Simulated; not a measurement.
Input for the program (plane-wave DFT, PAW):

```yaml
crystal:
  lattice:
    - [4.3910010617, 0.0, 0.0]
    - [-2.1955005309, 3.8027184675, 0.0]
    - [0.0, 0.0, 7.184]
  atoms:
    - { symbol: Ca, position: [0.0, 0.0, 0.0] }
    - { symbol: Cd, position: [0.3333333333, 0.6666666667, 0.6331] }
    - { symbol: Cd, position: [0.6666666667, 0.3333333333, 0.3669] }
    - { symbol: As, position: [0.3333333333, 0.6666666667, 0.2382] }
    - { symbol: As, position: [0.6666666667, 0.3333333333, 0.7618] }
basis:
  ecutwfc: 420
kpoints:
  mp_grid: { grid: [12, 12, 6] }
hamiltonian:
  xc: pbe
scf:
  occupations: { method: gaussian, width: 0.01 }
output:
  forces: true
  stress: true
  eigenvalues: true
  populations: true
```

Run as
```bash
dft run input.yaml --threads 1 --pin off --max-ram 2560MiB --backend cpu --events-out ev --progress --plain --runs-dir out
```

These are results of an electronic-structure code, DFT PBE, scalar-relativistic, plane waves, PAW, not measurements.

Abridged output:

```
Pseudopotentials: kind: paw
Pseudopotential: Ca, paw, valence charge 10, recommended cutoff 420 eV (normal)
Pseudopotential: Cd, paw, valence charge 20, recommended cutoff 420 eV (normal)
Pseudopotential: As, paw, valence charge 15, recommended cutoff 420 eV (normal)
Functional definition: PBE
Crystal: 5 atoms, lattice volume = 119.957 Å³
Basis set: ecut = 420 eV, 2335 PW (Γ), exchange–correlation on 60×60×100 points (8 copies of the dense FFT grid, shifted against one another)
Bands: 48, of which v1, the nominal top of the filled ones, is band 40 counted from 1 (39 counted from 0)
Symmetry: 12 space group operations
Space group: P-3m1 (ITA 164), of the structure as read, at distance tolerance 4.9e-5 Å
k-points: 100 of 864
Initial density: superposition of atomic densities (neutral atoms: chi_scale 0, normalization atom), corrected by the library's trained network
Initial wavefunctions: pseudopotential atomic-orbital guess
Functional: x = pbe(κ = 0.804, μ = 0.21951497), c = pbe(β = 0.06672455)
SCF iter   1: F=—  HF=-28041.018278 eV  |F-HF|=—  |Δ(HF+E_count)|=         —  Δρ=2.24e-3  dr2=1.67e-2  ethr=1.77e-3  ⟨swp⟩=8.2  Hψ=19304  notcnv=0
SCF iter   2: F=—  HF=-28041.016304 eV  |F-HF|=—  |Δ(HF+E_count)|=   1.97e-3  Δρ=1.13e-3  dr2=2.14e-3  ethr=2.08e-5  ⟨swp⟩=2.7  Hψ=6590  notcnv=0  defer=196
SCF iter   3: F=—  HF=-28041.016152 eV  |F-HF|=—  |Δ(HF+E_count)|=   1.52e-4  Δρ=4.56e-4  dr2=3.49e-4  ethr=2.67e-6  ⟨swp⟩=2.0  Hψ=5865  notcnv=0  defer=196
SCF iter   4: F=—  HF=-28041.016223 eV  |F-HF|=—  |Δ(HF+E_count)|=   7.18e-5  Δρ=1.33e-4  dr2=3.21e-5  ethr=4.37e-7  ⟨swp⟩=2.0  Hψ=6734  notcnv=0  defer=196
SCF iter   5: F=—  HF=-28041.016227 eV  |F-HF|=—  |Δ(HF+E_count)|=   3.87e-6  Δρ=5.82e-5  dr2=3.65e-6  ethr=4.01e-8  ⟨swp⟩=2.0  Hψ=6704  notcnv=0  defer=196
SCF iter   6: F=—  HF=-28041.016228 eV  |F-HF|=—  |Δ(HF+E_count)|=   1.22e-6  Δρ=1.69e-5  dr2=4.29e-7  ethr=4.56e-9  ⟨swp⟩=2.0  Hψ=8404  notcnv=0  defer=196
SCF iter   7: F=-28041.016229 eV  HF=-28041.016229 eV  |F-HF|=4.39e-8  |Δ(HF+E_count)|=   3.91e-7  Δρ=3.92e-6  dr2=3.12e-8  ethr=1.25e-10  ⟨swp⟩=8.5  Hψ=19387  notcnv=0
SCF 1 converged in 7 iterations: F = -28041.016229 eV  dr2 = 3.12e-8
SCF converged after 7 iterations
Free energy (F): -28041.016229 eV
Harris-Foulkes:  -28041.016229 eV  (|F-HF|=4.39e-8)
Internal energy: -28041.016229 eV  (E = F + TS)
E sigma→0 (E₀):  -28041.016229 eV
Fermi energy:    10.646251 eV
--- Per-component energies (eV) ---
  E_band       = -1501.545111
  E_kinetic    = 1495.656743
  E_local      = -11723.820238  (includes V_loc(G=0)·N_el)
  E_nonlocal   = -1211.929934
  E_hartree    = 5696.721856
  E_xc         = -651.218218
  E_vxc        = -775.861329  (∫ρ·V_xc dr)
  E_paw        = -12694.238429  (= ΣΔE_a)
  E_vpaw       = -679.034276  (= ΣTr[D̂ρ^β])
  E_aug_tail   = 0.000038  (compensation charges beyond the density's cutoff)
  E_ewald      = -8952.188047
  E_smearing   =  0.000000  (= −TS)
--- Forces (eV/Å), atoms counted from 1 ---
  atom   1  Ca     0.00000000     0.00000000     0.00000000
  atom   2  Cd     0.00000000     0.00000000     0.03185242
  atom   3  Cd     0.00000000     0.00000000    -0.03185242
  atom   4  As     0.00000000     0.00000000    -0.22184234
  atom   5  As     0.00000000     0.00000000     0.22184234
--- Stress (GPa, compression-positive) ---
        2.131565       0.000000       0.000000
        0.000000       2.131565       0.000000
        0.000000       0.000000       1.750737
  P = ⅓ Tr σ = 2.0046 GPa (20.046 kbar)
--- Band table (eV; the first three rows and the last of 100) ---
  k-point 0: bands = ["-92.2575", "-92.2564", "-53.3218", "-53.3208", "-53.3208", "-53.3146", "-53.3146", "-53.3146", "-30.7045", "-24.5047", "-24.5047", "-24.5047", "-24.5047", "-24.5018", "-24.5018", "-24.4957", "-24.4957", "-24.4954", "-24.4954", "-11.7581", "-11.6999", "-11.6999", "-1.0400", "-0.4461", "1.4543", "1.4543", "1.4685", "1.4685", "1.8149", "1.8149", "1.9488", "2.0189", "2.1138", "2.1138", "5.4075", "9.2143", "9.2143", "10.2828", "10.4994", "10.4994", "10.7928", "11.2974", "12.8072", "13.0615", "13.0615", "14.0354", "14.0354", "15.0581"]
  k-point 1: bands = ["-92.2575", "-92.2564", "-53.3218", "-53.3208", "-53.3208", "-53.3146", "-53.3146", "-53.3146", "-30.7045", "-24.5048", "-24.5048", "-24.5047", "-24.5047", "-24.5018", "-24.5018", "-24.4957", "-24.4957", "-24.4954", "-24.4954", "-11.7582", "-11.6999", "-11.6999", "-0.9982", "-0.4808", "1.4528", "1.4528", "1.4692", "1.4692", "1.8165", "1.8165", "1.9082", "1.9853", "2.1127", "2.1127", "5.6117", "9.2744", "9.2744", "9.6212", "10.3820", "10.3820", "11.0266", "11.6631", "12.9412", "13.1064", "13.1064", "14.0795", "14.0795", "15.1494"]
  k-point 2: bands = ["-92.2575", "-92.2564", "-53.3218", "-53.3208", "-53.3208", "-53.3146", "-53.3146", "-53.3146", "-30.7045", "-24.5048", "-24.5048", "-24.5047", "-24.5047", "-24.5018", "-24.5018", "-24.4957", "-24.4957", "-24.4954", "-24.4954", "-11.7583", "-11.6999", "-11.6999", "-0.8840", "-0.5816", "1.4499", "1.4499", "1.4706", "1.4706", "1.7867", "1.8197", "1.8197", "1.9718", "2.1105", "2.1105", "6.0799", "8.8155", "9.4411", "9.4411", "10.1123", "10.1123", "11.1148", "12.0160", "13.1350", "13.1350", "13.5395", "14.3447", "14.3447", "15.1018"]
  k-point 99: bands = ["-92.2569", "-92.2569", "-53.3222", "-53.3222", "-53.3217", "-53.3138", "-53.3137", "-53.3137", "-30.7022", "-24.5048", "-24.5048", "-24.5047", "-24.5044", "-24.5016", "-24.5016", "-24.4955", "-24.4954", "-24.4954", "-24.4954", "-11.7456", "-11.7309", "-11.7309", "-0.3709", "-0.3709", "1.5201", "1.6520", "1.6939", "1.6939", "1.7745", "1.8525", "1.8525", "2.0159", "2.4516", "2.4516", "5.7292", "5.7292", "7.0899", "7.7745", "8.9208", "8.9208", "12.3992", "12.3992", "13.7916", "14.2809", "14.2809", "14.6121", "15.0320", "15.0320"]
--- Löwdin populations: 5 sites ---
  site symbol q [e]
     0     Ca      8.4327
     1     Cd     18.8392
     2     Cd     18.8392
     3     As     16.5601
     4     As     16.5601
  spilling = 0.009608 (of n_electrons = 80.000000)
```

The run converged.

It took 73 s on 1 thread of Intel(R) Xeon(R) Processor @ 2.50GHz (Skylake/Cascade Lake), on a shared host, peak memory 0.66 GiB.